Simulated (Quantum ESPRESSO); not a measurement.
CaHCl under changes of volume

One of the cells (16.958 Å³/atom); the others are scaled copies at fixed shape and fractional positions:

```xyz
6
Lattice="3.8510 0.0000 0.0000 0.0000 3.8510 0.0000 0.0000 0.0000 6.8610" Properties=species:S:1:pos:R:3 pbc="T T T"
Ca    1.9255    0.0000    5.8593
Ca    0.0000    1.9255    1.0017
Cl    1.9255    0.0000    2.0926
Cl    0.0000    1.9255    4.7684
H     1.9255    1.9255    0.0000
H     0.0000    0.0000    0.0000
```

```yaml
Program: Quantum ESPRESSO 7.5
Functional: LDA
Potentials_or_basis: GBRV 1.5 LDA
Cutoff: 612 eV
Density_cutoff: 4898 eV
k_mesh: 7 × 7 × 4
Occupations: fermi-dirac, width 0.05 eV
Spin: no spin polarisation
```

| volume (Å³/atom) | energy over the lowest point (meV/atom) | pressure (GPa) | gap on the mesh (eV) |
| --- | --- | --- | --- |
| 15.941 | ? | ? | ? |
| 16.280 | 1.60 | 1.2 | 3.98 |
| 16.619 | 0.00 | 0.2 | 4.03 |
| 16.958 | 0.49 | -0.7 | 4.07 |
| 17.298 | 2.86 | -1.6 | 4.10 |
| 17.637 | 6.93 | -2.3 | 4.14 |
| 17.976 | 12.55 | -3.0 | 4.17 |

Task: What does the run at 15.941 Å³/atom give?

Result: Energy over the lowest point 5.54 meV/atom; pressure 2.4 GPa; gap on the mesh 3.93 eV.

Worked out: A Birch-Murnaghan fit of order 3 (a polynomial in V^(-2/3)) to the other rows has its minimum at 16.71 Å³/atom with B0 = V·E''(V) = 47 GPa and B' = 3.9 at fixed shape and positions, which overstates the stiffness. It gives 5.49 meV/atom at 15.941 Å³/atom, against the run's 5.54, and -dE/dV = 2.4 GPa, against 2.4. A straight line through the other rows of the gap, of slope 1.89 eV per unit of ln V (its deformation potential), extrapolates to 3.95 eV, against the run's 3.93.

Energies are extrapolated to zero smearing.

Caveats: an odd mesh through Γ misses points on the zone boundary, where band edges often lie.

Run times: 7 timed runs behind this (LDA single point; inputs of 6 atoms) needed 16 to 20 s of wall time each (median 19 s), on 2 MPI ranks of Intel Xeon 6975P-C (Granite Rapids). Launch command: `OMP_NUM_THREADS=1 mpirun -n 2 pw.x -nk 2 -in pw.in > pw.out`. The hosts were shared with other jobs.
